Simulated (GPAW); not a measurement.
V:

```xyz
1
Lattice="-1.5144 1.5144 1.5144 1.5144 -1.5144 1.5144 1.5144 1.5144 -1.5144" Properties=species:S:1:pos:R:3 pbc="T T T"
V     0.0000    0.0000    0.0000
```

- Program: GPAW 26.7.0
- Task: relaxation of cell and atoms
- Functional: PBEsol
- Dispersion: D4
- Potentials or basis: PAW data sets generated in the run's folder for this functional
- Cutoff: 600 eV
- Basis: pw
- k mesh: 12 × 12 × 12
- Occupations: fermi-dirac, width 0.05 eV
- Spin: collinear spin, ferromagnetic start
- Starting moments: [2.0] μB

At the start: pressure -12.7 GPa; volume 13.89 Å³/atom.

Question: Where does the relaxation end?

Answer: Over 3 steps the energy falls by 41.6 meV/atom and the volume is 12.88 Å³/atom (-7.3 %); space group Im-3m (No. 229, to 0.05 Å); moment 0.00 μB per cell.

The path:
```csv
step,energy change (eV),largest force (eV/Å),pressure (GPa),volume (Å³)
1,0.0000,0.0000,-12.71,13.89
2,-0.0360,0.0000,-5.01,13.25
3,-0.0416,0.0000,0.30,12.88
```

Final structure:
```yaml
crystal:
  lattice:
    - [-1.47662, 1.47662, 1.47662]
    - [1.47662, -1.47662, 1.47662]
    - [1.47662, 1.47662, -1.47662]
  atoms:
    - { symbol: V, position: [0.00000, 0.00000, 0.00000] }
```

Caveat: each step starts from the last one's moments, so a moment once lost doesn't come back; the real-space grid changes only in steps as the cell moves; pairwise dispersion overbinds metals, which lowers pressure and volume.

Cost: the PBEsol+D4 cell relaxation behind this took 47 s of wall time on one thread of Arm Neoverse V2. The host was shared with other jobs.
